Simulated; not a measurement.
**Mo2N: how the energy converges with the cutoff**

Mo2N, P1, a = 5.225 Å, b = 5.294 Å, c = 5.292 Å, α, β, γ = 32.3°, 31.7°, 31.5°. The program: PBEsol, PAW, cutoff varied, Γ-centred 12×12×12 mesh on 3 atoms, Gaussian smearing 0.10 eV; no spin polarisation. Single points at one geometry with displaced atoms, the cutoff alone changed; ΔE is the energy at zero smearing over the run at 600 eV. The runs up to 350 eV lie under the cutoff recommended for these PAW datasets.

```tsv
cutoff (eV)	ΔE (meV/atom)
200	3363.41
250	693.04
300	138.18
350	23.67
420	?
```

**Question.** Assume ΔE falls exponentially with the cutoff, fit y = ln ΔE against x, the cutoff in eV, to the other rows, and predict the missing value.

**Answer.** y = 8.121, 6.541, 4.929, 3.164. Means x = 275.0, y = 5.6888; Σ(Δx)² = 12500, ΣΔxΔy = -412.1; the slope is their ratio. y = 14.75 − 0.03297 x, a factor of ten per 70 eV. At 420 eV this gives ΔE = 2.47 meV/atom. The run gave 2.08, a ratio of 1.19. The decay is steady over these rows.

Cost: 6 runs of about 3.4 core-minutes in all, on Intel Xeon Platinum 8488C (Sapphire Rapids) (shared hosts).